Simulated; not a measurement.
Before relaxation, H put at a top Ti site (Ti₂C, R-3m (No. 166), (0 0 1) face):

```yaml
crystal:
  lattice:
    - [3.08351, 0.00000, 0.00000]
    - [-1.54176, 2.67040, 0.00000]
    - [0.00000, 0.00000, 26.10510]
  atoms:
    - { symbol: Ti, position: [0.33333, 0.66667, 0.32561] }
    - { symbol: C, position: [0.00000, 0.00000, 0.36923] }
    - { symbol: Ti, position: [0.66667, 0.33333, 0.41286] }
    - { symbol: Ti, position: [0.00000, 0.00000, 0.50926] }
    - { symbol: C, position: [0.66667, 0.33333, 0.55431] }
    - { symbol: Ti, position: [0.33333, 0.66667, 0.59606] }
    - { symbol: H, position: [0.33333, 0.66667, 0.66961] }
```

Computed with DFT PBE, scalar-relativistic, plane waves, PAW. Plane waves to 420 eV, a k mesh through Γ of 12×12×1 on the computed 7-atom cell and Gaussian smearing (0.10 eV); no spin polarisation. A dipole correction removes the field between periodic images along c.

Atoms 1, 2, 3 (counted from 1) are held. The cell is fixed. Force threshold 0.03 eV/Å.

| step | E − E_final (eV) | largest force (eV/Å) |
| --- | --- | --- |
| 1 | 0.111 | 1.209 |
| 2 | 0.064 | 1.356 |
| 3 | 0.009 | 0.177 |
| 4 | 0.000 | 0.073 |
| 5 | 0.000 | 0.014 |

Question: What is the final structure?

Answer:
```xyz
7
Lattice="3.0835 0.0000 0.0000 -1.5418 2.6704 0.0000 0.0000 0.0000 26.1051" Properties=species:S:1:pos:R:3 pbc="T T T"
Ti    0.0000    1.7803    8.5000
C     0.0000    0.0000    9.6389
Ti    1.5418    0.8901   10.7778
Ti    0.0000    0.0000   13.2958
C     1.5418    0.8901   14.4864
Ti    0.0000    1.7803   15.5802
H     0.0000    1.7803   17.3303
```

The end is the local minimum or symmetric point that this start leads to. The slab is only 7.1 Å thick, so the energy isn't converged with thickness.

Cost: 1 run of about 1.7 core-minutes, on Intel Xeon Processor @ 2.70GHz (shared hosts).